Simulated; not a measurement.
# CrCuO$_{2}$: does the functional change the magnetic order?

```
Cr Cu O
1.0
     2.97400    0.00000    0.00000
    -1.48700    2.57556    0.00000
     0.00000    0.00000   11.40000
Cr Cu O
2 2 4
Direct
  0.00000 0.00000 0.00000
  0.00000 0.00000 0.50000
  0.33333 0.66667 0.25000
  0.66667 0.33333 0.75000
  0.33333 0.66667 0.08810
  0.66667 0.33333 0.58810
  0.33333 0.66667 0.41190
  0.66667 0.33333 0.91190
```

The same starts (parallel, antiparallel patterns that fit this cell, and no moments) were run with plane-wave PAW DFT (atoms fixed, collinear spin, no spin-orbit coupling; 11×11×3 Γ-centred mesh, fermi-dirac occupations of width 0.050 eV) at these levels: PBE, 420 eV; PBE with U_eff = 3.5 eV on Cr d (all-electron-ortho-atomic projectors), 420 eV.

**Question.** How do order, exchange and moments depend on the level?

**Answer.** The runs give, at zero smearing:

| level | lowest state | mean moment on Cr (μB) | parallel less best compensated antiparallel (meV per Cr) | gain over no moments (meV per Cr) |
| --- | --- | --- | --- | --- |
| PBE | antiparallel, compensated | 2.39 | +2 | 1345 |
| PBE + U | antiparallel, compensated | 2.48 | +1 | 3053 |

Site moments are taken in small spheres that don't touch (radius about 0.4 of the atom's shortest bond), so those of the magnetic atoms read low. The two orders aren't resolved at any level: the difference runs from +1 to +2 meV per Cr.

The cell is that of a Crystallography Open Database entry, unchanged.

Caveats: only orders that fit this cell were tried, so the true order may need a larger cell or canted moments; atoms and cell are held at the entry's values; differences under about 5 meV per magnetic atom weren't tested against a denser mesh or another U, and are taken as unresolved; the U is a value in common use, not computed for this crystal; the state without moments isn't the paramagnet, so the last column is no ordering energy, and a U inflates it; the entry's cell stands up to +7 GPa off zero pressure at these levels; the nearest magnetic pairs stand parallel in every state found, so their coupling isn't measured; the nearest magnetic atoms form triangles, which frustrates antiparallel coupling, so the true order may be non-collinear or need another cell.
